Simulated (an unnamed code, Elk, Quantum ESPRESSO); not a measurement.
**Sb: programs and potentials compared**

```
Sb
1.0
     0.00000    2.37124    2.37124
     2.37124    0.00000    2.37124
     2.37124    2.37124    0.00000
Sb
1
Direct
  0.00000 0.00000 0.00000
```

This isn't the form of Sb at room conditions, which is rhombohedral.

Alike in all runs: task equation of state; functional LDA; k mesh 10 × 10 × 10; occupations fermi-dirac, width 0.05 eV; no spin polarisation; no spin-orbit coupling. LDA stands for any of its common fits.

```tsv
program and potentials	plane-wave cutoff (eV)	notes	equilibrium volume (Å³/atom)	bulk modulus (GPa)
Quantum ESPRESSO, GBRV 1.5 LDA	612	-	25.76	66.1
unnamed code, all-electron LAPW, scalar-relativistic	-	-	25.70	65.4
Elk, all-electron APW+lo, large basis	-	-	?	?
```

**Question.** Estimate from the other rows what the run with Elk, all-electron APW+lo, large basis gave.

**Answer.** Equilibrium volume 25.71 Å³/atom; bulk modulus 66.1 GPa. The other rows, which needn't bracket it: equilibrium volume 25.70 to 25.76; bulk modulus 65.4 to 66.1.

The unnamed code was a development build. The version of Quantum ESPRESSO was 7.5.
